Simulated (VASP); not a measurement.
YbAg: single point with LDA

Crystal: YbAg.

```
Yb Ag
1.0
     3.67870    0.00000    0.00000
     0.00000    3.67870    0.00000
     0.00000    0.00000    3.67870
Yb Ag
1 1
Direct
  0.50000 0.50000 0.50000
  0.00000 0.00000 0.00000
```

```
Program             : VASP 6.6.1
Task                : single point
Functional          : LDA
Potentials or basis : VASP PAW PBE potentials, release 64 (Yb, Ag)
Cutoff              : 520 eV
k mesh              : 11 × 11 × 11
Occupations         : fermi-dirac, width 0.05 eV
Spin                : no spin polarisation
```

```json
{
 "Pressure": "-6.7 GPa",
 "Band gap on the k mesh": "none (metal or under the smearing width)"
}
```

Levels at points of the mesh, in eV from the Fermi level:
```csv
k point,band 13,band 14,band 15,band 16,band 17,band 18,band 19,band 20,band 21,band 22
"(0.00, 0.00, 0.00)",-0.33,-0.32,-0.32,-0.32,-0.28,1.77,1.77,5.93,5.93,5.94
```

It took 110 s on 1 thread of Intel(R) Xeon(R) Platinum 8488C (Sapphire Rapids), with other jobs on the host, peak memory 0.21 GiB.

Caveat: the PAW data sets were made with another functional, which shifts forces and pressure a little; without U or exact exchange the f levels are misplaced, which can shift volumes. Spin polarisation is off, so any magnetic state and its effect on volume and gap are missing.
